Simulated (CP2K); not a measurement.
HgTe (Coloradoite): equation of state with PBE

HgTe (Coloradoite):

```
Hg Te
1.0
     4.54599    0.00000    0.00000
     2.27299    3.93694    0.00000
     2.27299    1.31231    3.71178
Hg Te
1 1
Direct
  0.00000 0.00000 0.00000
  0.75000 0.75000 0.75000
```

```json
{"Program": "CP2K 2026.2", "Task": "equation of state", "Functional": "PBE", "Potentials or basis": "POTENTIAL_UZH Hg GTH-PBE-q12, Te GTH-PBE-q6; TZVP-MOLOPT-PBE-GTH basis", "Density cutoff": "6123 eV", "k mesh": "7 × 7 × 7", "Occupations": "fermi-dirac, width 0.05 eV", "Spin": "no spin polarisation"}
```

```yaml
Equilibrium_volume: "37.43 Å³/atom (rough: see the caveat)"
Bulk_modulus: 34 GPa (rough)
```

Energy against volume, from the lowest point:
```tsv
volume (Å³/atom)	energy (meV/atom)
31.223	142.62
31.887	105.19
32.551	74.04
33.215	48.50
33.880	27.99
34.544	11.98
35.208	0.00
```

All runs of the series together: 2.5 min on 1 thread of Arm Neoverse V1, with other jobs on the host.

Caveat: the minimum lies near or beyond the end of the volumes run; the basis of atomic orbitals isn't converged, which shifts pressures, moduli and gaps. The run has no spin-orbit coupling, so splittings on Hg, Te are missing.
